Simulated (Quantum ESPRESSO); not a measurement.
## CrBr2 under changes of volume

One of the cells (29.557 Å³/atom); the others are scaled copies at fixed shape and fractional positions:

```
Br Cr
1.0
     3.74467   -1.83106    0.00000
     3.74467    1.83106    0.00000
    -0.72685    0.00000    6.46595
Br Cr
2 1
Direct
  0.35423 0.35423 0.76677
  0.64577 0.64577 0.23323
  0.00000 0.00000 0.00000
```

The cell is a database's computed one.

- Program: Quantum ESPRESSO 7.5
- Functional: PBEsol
- Potentials or basis: GBRV 1.5 PBEsol
- Cutoff: 612 eV
- Density cutoff: 4898 eV
- k mesh: 8 × 8 × 4
- Occupations: fermi-dirac, width 0.05 eV
- Spin: collinear spin, ferromagnetic start
- Starting moments: [0.0, 0.0, 3.0] μB

| volume (Å³/atom) | energy over the lowest point (meV/atom) | pressure (GPa) |
| --- | --- | --- |
| 27.783 | 0.00 | 0.0 |
| 28.374 | ? | ? |
| 28.966 | 6.20 | -1.6 |
| 29.557 | 13.48 | -2.3 |
| 30.148 | 23.10 | -2.9 |
| 30.739 | 34.83 | -3.5 |
| 31.330 | 48.39 | -3.9 |

Task: What does the run at 28.374 Å³/atom give?

Result: Energy over the lowest point 1.61 meV/atom; pressure -0.9 GPa.

Worked out: A Birch-Murnaghan fit of order 3 (a polynomial in V^(-2/3)) to the other rows has its minimum at 27.79 Å³/atom with B0 = V·E''(V) = 43 GPa and B' = 4.7 at fixed shape and positions, which overstates the stiffness. It gives 1.59 meV/atom at 28.374 Å³/atom, against the run's 1.61, and -dE/dV = -0.9 GPa, against -0.9.

Energies are extrapolated to zero smearing.

Caveats: this functional lacks dispersion, which binds the layers, so the pressure and a relaxed spacing across them are unreliable.

Cost: 7 timed runs behind this (PBEsol single point; inputs of 3 atoms) took 2.8 to 3.3 min of wall time each (median 3.2 min), on 2 MPI ranks of Arm Neoverse V2. Launch command: `OMP_NUM_THREADS=1 mpirun -n 2 pw.x -nk 2 -in pw.in > pw.out`. The hosts were shared with other jobs.
